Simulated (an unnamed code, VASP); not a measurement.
## VO2 in VASP and in the unnamed code

```
V O
1.0
     2.93298    0.00000    0.00000
     1.13605    7.27144    0.00000
     1.28528   -0.00142    7.30289
V O
4 8
Direct
  0.33290 0.81887 0.48142
  0.82639 0.51852 0.81947
  0.17361 0.48148 0.18053
  0.66710 0.18113 0.51858
  0.21481 0.63417 0.94617
  0.82400 0.94611 0.36633
  0.78519 0.36583 0.05383
  0.17600 0.05389 0.63367
  0.13002 0.29622 0.38050
  0.51860 0.62102 0.29371
  0.48140 0.37898 0.70629
  0.86998 0.70378 0.61950
```

The cell comes from a database or a generator and needn't be the stable form of this composition.

Alike in both runs: task single point; functional PBE; k mesh 9 × 4 × 4; occupations gaussian, width 0.014 eV; collinear spin, ferromagnetic start.

|  | VASP | unnamed code |
| --- | --- | --- |
| version | VASP 6.6.1 | unnamed code |
| potentials or method | VASP PAW PBE potentials, release 64 (V_sv, O) | unnamed-code PAW |
| plane-wave cutoff (eV) | 520 | 420 |
| valence electrons in the cell | 100 | 100 |

VASP gave:

```
gap on the k mesh at the Fermi level (eV)                     : none
pressure (GPa)                                                : -6.3
largest component of the traceless stress (GPa)               : 3.16
rms of the force components (eV/Å)                            : 0.326
net moment per atom (μB)                                      : 0.33
size of the moment on the site where the two differ most (μB) : 1.07
```

Question: Which values does the unnamed code return?

Answer: gap on the k mesh at the Fermi level (eV): none; pressure (GPa): -7.0; largest component of the traceless stress (GPa): 3.02; rms of the force components (eV/Å): 0.332; net moment per atom (μB): 0.33; size of the moment on the site where the two differ most (μB): 0.83.

Site moments also hang on the region over which each program counts them. Atom by atom the forces differ by 0.032 eV/Å (rms over components). A gap of «none» marks a metal or a gap that the smearing closes.

Caveats: semilocal functionals often make such compounds metallic where correlation or magnetic order opens a gap, which also shifts bond lengths; the pressure holds a Pulay correction of +0.6 GPa for the finite cutoff (unnamed code). With open d or f shells a metallic result of PBE can be an artefact of self-interaction; +U or a hybrid may open a gap.

Cost of the runs:

- unnamed code: 78 s of wall time on 4 threads of an Intel Xeon at 2.5 GHz (Skylake/Cascade Lake), started by `dft run input.yaml --threads 4 --pin off --max-ram 11264MiB --backend cpu --events-out ev --progress --plain --runs-dir out`.

Each time is that of a single run on a host shared with other jobs, which can slow it. A run may also have computed things that aren't shown. The unnamed code was a development build.
